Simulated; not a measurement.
Runs of the program on WC. The structure is cubic, space group Fm-3m (No. 225). Conventional cell: a = 4.385 Å, b = 4.385 Å, c = 4.385 Å, α = 90.00°, β = 90.00°, γ = 90.00°. W (site symmetry m-3m) is surrounded by 6 C at 2.19 Å. C (site symmetry m-3m) is surrounded by 6 W at 2.19 Å. Measurements of this composition are mostly on another form, of space group No. 187.

| task | level | potentials or basis | spin | k mesh | cutoff (eV) | basis error allowed | pressure (GPa) | V0 of scaled cells (Å³/atom) | B0 (GPa) |
| --- | --- | --- | --- | --- | --- | --- | --- | --- | --- |
| band structure | PBEsol | all-electron LAPW, scalar-relativistic | off | 10 × 10 × 10 | 336 | 0.001 eV/atom | -10.2 | - | - |
| equation of state | r2SCAN | all-electron LAPW, scalar-relativistic | off | 10 × 10 × 10 | - | 0.001 eV/atom | - | 10.39 | 380 |
| band structure | PBEsol | all-electron LAPW, scalar-relativistic | off | 8 × 8 × 8 | 336 | 0.001 eV/atom | (a) | - | - |
| equation of state | LDA | all-electron LAPW, scalar-relativistic | off | 10 × 10 × 10 | - | 0.001 eV/atom | - | 10.09 | (b) |
| band structure | PBEsol | all-electron PAW datasets made for the crystal | off | 10 × 10 × 10 | 340 | - | -10.2 | - | - |
| band structure | PBEsol | all-electron LAPW, non-relativistic | off | 10 × 10 × 10 | 333 | 0.001 eV/atom | (c) | - | - |
| band structure | PBEsol | all-electron LAPW, inner shells corrected to Dirac's equation | off | 10 × 10 × 10 | 336 | 0.001 eV/atom | -10.1 | - | - |
| band structure | PBEsol | all-electron LAPW, relativistic spinors | SOC, no magnetisation | 8 × 8 × 8 | 337 | 0.001 eV/atom | -9.8 | - | - |

Alike in all rows: cell as given; smearing fermi-dirac 0.05 eV.

Problem. Fill in the values left out.

Solution. (a) -9.7; (b) 404; (c) 8.4.

Caveats: the k mesh is thin for a metal, which can move the energy by tens of meV per atom (some runs); relativity is left out, which matters for the heavier elements (some runs).

The runs don't all hold the same shells in valence.

Wall times with 2 atoms in the input: PBEsol band structure (5 runs), 15 to 21 s each; PBEsol band structure with spin-orbit coupling, 1.9 min; LDA equation of state, 2.3 min; r2SCAN equation of state, 3 min. They ran on one thread of AMD EPYC 7R43 (Zen 3). This isn't a like-for-like benchmark. The hosts were shared with other jobs. The program was a development build.
